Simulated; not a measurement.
**La2AlNi9 with scf.convergence.dr2_threshold changed**

Computed with a plane-wave PAW code (scalar-relativistic, PAW set soft_2): PBEsol, no spin polarisation, 420 eV cutoff, k-mesh 8×8×4. These are the settings of the reference run.

Cell:

```yaml
crystal:
  lattice:
    - [2.48555, -4.24912, 0.00000]
    - [2.48555, 4.24912, 0.00000]
    - [0.00000, 0.00000, 7.94339]
  atoms:
    - { symbol: Al, position: [0.50000, 0.50000, 0.50000] }
    - { symbol: La, position: [0.00000, 0.00000, 0.76616] }
    - { symbol: La, position: [0.00000, 0.00000, 0.23384] }
    - { symbol: Ni, position: [0.67020, 0.32980, 0.74974] }
    - { symbol: Ni, position: [0.67020, 0.32980, 0.25026] }
    - { symbol: Ni, position: [0.50000, 0.50000, 0.00000] }
    - { symbol: Ni, position: [0.32980, 0.67020, 0.74974] }
    - { symbol: Ni, position: [0.50000, 0.00000, 0.50000] }
    - { symbol: Ni, position: [0.00000, 0.50000, 0.00000] }
    - { symbol: Ni, position: [0.50000, 0.00000, 0.00000] }
    - { symbol: Ni, position: [0.32980, 0.67020, 0.25026] }
    - { symbol: Ni, position: [0.00000, 0.50000, 0.50000] }
```

The reference run of this cell is solved again as a single point with these keys changed:

| key | reference run | changed run |
| --- | --- | --- |
| scf.convergence.dr2_threshold | not typed | 1e-05 |

Q: How does the changed run end?

A: 

```
                                    quantity  reference run  changed run
energy, changed less reference (meV an atom)              0          0.0
                              pressure (GPa)            0.0          0.0
                        largest force (eV/Å)           0.01         0.01
                        gap on the mesh (eV)           0.00         0.00
```

It took 7 iterations from the trained starting density.

Caveats: the reference run: a metal with Cr, Mn, Fe, Co or Ni was run without spin, and may be magnetic; a single point, atoms not relaxed again.

Timing: of two timed runs behind this (inputs of 12 atoms), the shorter took 9.2 s of wall time and the longer 76 s, on 8 threads of Arm Neoverse V2. For example: PBEsol cell relaxation, 76 s. Launch command: `dft run input.yaml --threads 8 --pin off --max-ram 14336MiB --backend cpu --events-out ev --progress --plain --runs-dir out`. The hosts were shared, and the program was a development build.
